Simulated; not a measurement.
Crystal: PIr2.

```xyz
3
Lattice="0.0000 2.7675 2.7675 2.7675 0.0000 2.7675 2.7675 2.7675 0.0000" Properties=species:S:1:pos:R:3 pbc="T T T"
Ir    4.1513    4.1513    4.1513
Ir    1.3838    1.3838    1.3838
P     0.0000    0.0000    0.0000
```

Program: an electronic-structure code. Alike in all runs: task single point; level r2SCAN0 form with a typed share of exact exchange; potentials or basis built-in PAW; no spin polarisation; cell as given; k mesh 5 × 5 × 5; cutoff (eV) 500; smearing fermi-dirac 0.05 eV; the mesh is coarse, so values aren't converged.

Task: Order these runs on this cell by their pressure, lowest first.
A. share of exact exchange 0
B. share of exact exchange 0.1
C. share of exact exchange 0.15

Result: C (-2.2 GPa), B (-0.6 GPa), A (2.5 GPa).

Caveats: all runs use coarse meshes; the PAW data sets come from PBE, with cores solved anew for the run's functional, which leaves a small shift of forces and pressure; the thresholds are loose for stress (some runs).

Time and hardware: 3 timed runs behind this (inputs of 3 atoms) took 1.1 to 18 s of wall time each, on 2 threads of Intel Xeon Platinum 8375C (Ice Lake). The hosts were shared, so the times are rough. The program was a development build.
